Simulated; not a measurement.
Space group P6_3/mmc (No. 194). a = 4.033 Å, b = 4.033 Å, c = 5.659 Å, α = 90.00°, β = 90.00°, γ = 120.00°
```csv
atom,site,symmetry,x,y,z
Sn,2c,-6m2,0.3333,0.6667,0.2500
Ir,2a,-3m.,0.0000,0.0000,0.0000
```

Equation of state of this SnIr structure (not necessarily the ground state), with shape and atoms relaxed at each volume where symmetry leaves them free. It has no gap at any of these volumes. All numbers below come from DFT PBE, scalar-relativistic, plane waves, PAW.

Settings: cutoff 420 eV, Γ-centred mesh 12×12×8 on the computed 4-atom cell, Gaussian smearing of 0.10 eV; no spin polarisation.

| V (Å³/atom) | E − E(largest V) (meV/atom) | P (GPa) |
| --- | --- | --- |
| 17.538 | 96.35 | 26.63 |
| 18.136 | 13.38 | 18.10 |
| 18.734 | -40.41 | 10.95 |
| 19.332 | -69.74 | 4.96 |
| 19.929 | -78.60 | -0.04 |
| 20.527 | -70.37 | -4.21 |
| 21.125 | -47.93 | -7.69 |
| 21.922 | 0.00 | -11.41 |

Q: Fit a third-order Birch–Murnaghan equation to E(V).

A: V0 = 19.92 Å³/atom, B0 = 152 GPa, B0' = 5.0.

Spin-orbit coupling is left out, which matters for the bands of heavy elements.

Cost: 8 runs of about 3.9 core-minutes in all, on Intel Xeon 6975P-C (Granite Rapids) (shared hosts).